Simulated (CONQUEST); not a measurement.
# TaS2 (P-3m1) in CONQUEST: a series of runs, part 2 of 2

CONQUEST 1.3.

### 4 Single point, PBE

Input file Conquest_input:

```
IO.Title TaS2
IO.Coordinates coords.dat
IO.FractionalAtomicCoords T
IO.Iprint 2
IO.Iprint_init 1
General.NumberOfSpecies 2
General.PseudopotentialType hamann
AtomMove.TypeOfRun static
AtomMove.FullStress T
Grid.GridCutoff 120
DM.SolutionMethod diagon
Diag.MPMesh T
Diag.GammaCentred T
Diag.MPMeshX 3
Diag.MPMeshY 2
Diag.MPMeshZ 2
Diag.kT 0.00183747
minE.SCTolerance 1e-6
SC.MaxIters 100
IO.AtomChargeOutput T
%block ChemicalSpeciesLabel
1 180.950 Ta
2 32.070 S
%endblock
```

Input file coords.dat:

```
    6.3305825175     0.0000000000     0.0000000000
    0.0000000000    10.9648905611     0.0000000000
    0.0000000000     0.0000000000    11.0737950903
6
  0.0000000000   0.0000000000   0.0000000000 1 T T T
  0.5000000000   0.5000000000   0.0000000000 1 T T T
  0.0000000000   0.3333333330   0.2500000000 2 T T T
  0.5000000000   0.8333333330   0.2500000000 2 T T T
  0.0000000000   0.6666666670   0.7500000000 2 T T T
  0.5000000000   0.1666666670   0.7500000000 2 T T T
```

Potentials or basis: PseudoDojo NC PBE, SZP, grid cutoff 120 Ha.

Started as:

```
$ Conquest
```

The program printed:

```text
Simulation cell dimensions:     6.3306 a0 x    10.9649 a0 x    11.0738 a0

      Atomic coordinates (a0)
         Atom         X         Y         Z  Species
            1    0.0000    0.0000    0.0000        1
            2    3.1653    5.4824    0.0000        1
            3    0.0000    3.6550    2.7684        2
            4    3.1653    9.1374    2.7684        2
            5    0.0000    7.3099    8.3053        2
            6    3.1653    1.8275    8.3053        2

         Monkhorst-Pack mesh:   3 x   2 x   2 gamma-centred
        This calculation includes non-local pseudopotentials,
         with a maximum core radius of      7.79231071

    Job title: TaS2
    Job to be run: static calculation

    Ground state search:
      Support functions represented with PAO basis
      1:1 PAO to SF mapping
      Non-spin-polarised electrons
      Solving for the K matrix using diagonalisation
      Using Fermi-Dirac smearing

    Integration grid size:     32 x   60 x   60

    Integration grid spacing:  0.198 a0 x 0.183 a0 x 0.185 a0

    Number of species:  2
    --------------------------------------------------------
    |   #  mass (au)  Charge (e)  SF Rad (a0)  NSF  Label  |
    --------------------------------------------------------
    |   1    180.950      13.000        8.111   13  Ta     |
    |   2     32.070       6.000        6.331    9  S      |
    --------------------------------------------------------
          SCF tolerance:                 0.00000100
          SCF iterations:               100

    The functional used will be GGA PBE96

           radial cut-off to be used is taken to be max PAO cut-off radius for this species:    7.792311

           greatest ang. mom. for making density from PAOs:  2

           radial cut-off to be used is taken to be max PAO cut-off radius for this species:    6.083497

           greatest ang. mom. for making density from PAOs:  2
    Minimum blocs/proc is     1800. Maximum blocs/proc is     1800
    set_atom_dens: In set_atomic_density, electrons :      50.000000000000
 matrix_size & matrix_size_padH =           62          62

    Screened ion int: energy:    -122.540137586387 Ha

    new_SC_potl: Starting.  Tolerance:  0.10000E-05

    PulayMixSC: Starting Pulay mixing, A_up =  0.500 A_dn =  0.500
    PulayMixSC: Spin non-polarised calculation.
          Harris-Foulkes Energy            :      -174.520446409508793 Ha
          GroundState Energy (E-(1/2)TS)   :      -174.521108351642027 Ha
          Free Energy (E-TS)               :      -174.521770293775262 Ha
          DFT Total Energy                 :      -174.348947596419066 Ha
          Total number of electrons        :        50.000000000001421
    PulayMixSC: Pulay iteration     1 residual:              0.30784E-02
          Harris-Foulkes Energy            :      -174.511913794520638 Ha
          GroundState Energy (E-(1/2)TS)   :      -174.512717156359798 Ha
          Free Energy (E-TS)               :      -174.513520518198987 Ha
          DFT Total Energy                 :      -174.218048707352608 Ha
          Total number of electrons        :        50.000031691850253
    PulayMixSC: Pulay iteration     2 residual:              0.28930E-02
          Harris-Foulkes Energy            :      -174.475111475730785 Ha
          GroundState Energy (E-(1/2)TS)   :      -174.475718334183767 Ha
          Free Energy (E-TS)               :      -174.476325192636779 Ha
          DFT Total Energy                 :      -174.420164572771853 Ha
          Total number of electrons        :        50.000041053539988
    PulayMixSC: Pulay iteration     3 residual:              0.13026E-02
          Harris-Foulkes Energy            :      -174.462344332604573 Ha
          GroundState Energy (E-(1/2)TS)   :      -174.463188947913352 Ha
          Free Energy (E-TS)               :      -174.464033563222131 Ha
          DFT Total Energy                 :      -174.462016282050115 Ha
          Total number of electrons        :        50.000055177347711
    PulayMixSC: Pulay iteration     4 residual:              0.28531E-03
          Harris-Foulkes Energy            :      -174.462208059533623 Ha
          GroundState Energy (E-(1/2)TS)   :      -174.463068949717638 Ha
          Free Energy (E-TS)               :      -174.463929839901624 Ha
          DFT Total Energy                 :      -174.462091395027130 Ha
          Total number of electrons        :        50.000065010065043
    PulayMixSC: Pulay iteration     5 residual:              0.94041E-04
          Harris-Foulkes Energy            :      -174.462219249740713 Ha
          GroundState Energy (E-(1/2)TS)   :      -174.463054959264440 Ha
          Free Energy (E-TS)               :      -174.463890668788196 Ha
          DFT Total Energy                 :      -174.462208954939854 Ha
          Total number of electrons        :        50.000065460288731
    PulayMixSC: Pulay iteration     6 residual:              0.19993E-04
          Harris-Foulkes Energy            :      -174.462208022994048 Ha
          GroundState Energy (E-(1/2)TS)   :      -174.463048512932772 Ha
          Free Energy (E-TS)               :      -174.463889002871497 Ha
          DFT Total Energy                 :      -174.462207478855873 Ha
          Total number of electrons        :        50.000064450527070
    PulayMixSC: Pulay iteration     7 residual:              0.53046E-05
          Harris-Foulkes Energy            :      -174.462205278823916 Ha
          GroundState Energy (E-(1/2)TS)   :      -174.463046964157257 Ha
          Free Energy (E-TS)               :      -174.463888649490627 Ha
          DFT Total Energy                 :      -174.462205275268985 Ha
          Total number of electrons        :        50.000064697946115
    PulayMixSC: Pulay iteration     8 residual:              0.58113E-06
    PulayMixSC: Reached SCF tolerance of  0.58113E-06 after      8 iterations
      | Number of electrons      =        50.000065
      |* band energy as 2Tr[K.H] =       -43.098742780340842 Ha
      |  screened ion-ion energy =      -122.540137586386734 Ha
      |  Ha correction           =         0.914393049644769 Ha
      |  XC correction           =        -9.737728983211895 Ha
      | GS Energy as E-(1/2)TS   =      -174.463046964157257 Ha
      | Free Energy as E-TS      =      -174.463888649490627 Ha
      |* Harris-Foulkes energy   =      -174.462205278823916 Ha
      |* DFT total energy        =      -174.462205275268985 Ha
      |  estimated accuracy      =        -0.000000003554931 Ha

    force: Forces on atoms (Ha/a0)
    force:  Atom   X              Y              Z
    force:     1  -0.0000000000  -0.0000000000   0.0000000000
    force:     2  -0.0000000000  -0.0000000000   0.0000000000
    force:     3  -0.0000000001  -0.0021160513   0.0338830537
    force:     4  -0.0000000001  -0.0021160513   0.0338830537
    force:     5  -0.0000000000   0.0021160513  -0.0338830537
    force:     6  -0.0000000000   0.0021160513  -0.0338830537

    force: Maximum force :        0.03388305(Ha/a0) on atom         3 in z direction
    force: Force Residual:        0.02771930 Ha/a0
    force: Total stress:        -12.06326666    -0.00000001     0.00000002 GPa
                            -0.00000001   -10.15535721     1.00914837
                             0.00000002     1.00914837   -15.76436915
    force: Average pressure:     12.66099767 GPa

    force: Finished force
    get_E_and_F: Change in energy during last step of electronic optimisation:  0.27442E-05

    BIBLIOGRAPHY: Please consider citing the following references in the conquest.bib file

    CONQUEST:         Bowler2002pt, Miyazaki2004, Nakata2020
    Basis:            Bowler2019
    DM:               Bowler:2006xr
    Pseudopotentials: Hamann2013, Bowler2019
    XC functional:    Perdew1996
```

The run converged, but some of its settings lie outside the range that counts as converged, so its numbers aren't taken as properties of the crystal.

Results:

* Free energy: -4747.4043 eV
* Pressure: 12.7 GPa
* Largest force: 1.746 eV/Å
* Band gap on the k mesh: none (metal or under the smearing width)
* Mulliken charges: Ta +0.66; S -0.33 e

Caveat: the k mesh is coarse (spacing up to 0.63 Å⁻¹), so the values aren't converged; the atomic basis is small; Mulliken charges move with the basis; the box holds several primitive cells, so bands are folded and the points are those of the box's own zone; this functional lacks dispersion, which binds the layers, so the pressure and a relaxed spacing across them are unreliable; the basis of atomic orbitals isn't converged, which shifts pressures, moduli and gaps; forces of over 1 eV/Å show positions far from the minimum, so gaps and moduli don't describe the material at rest.
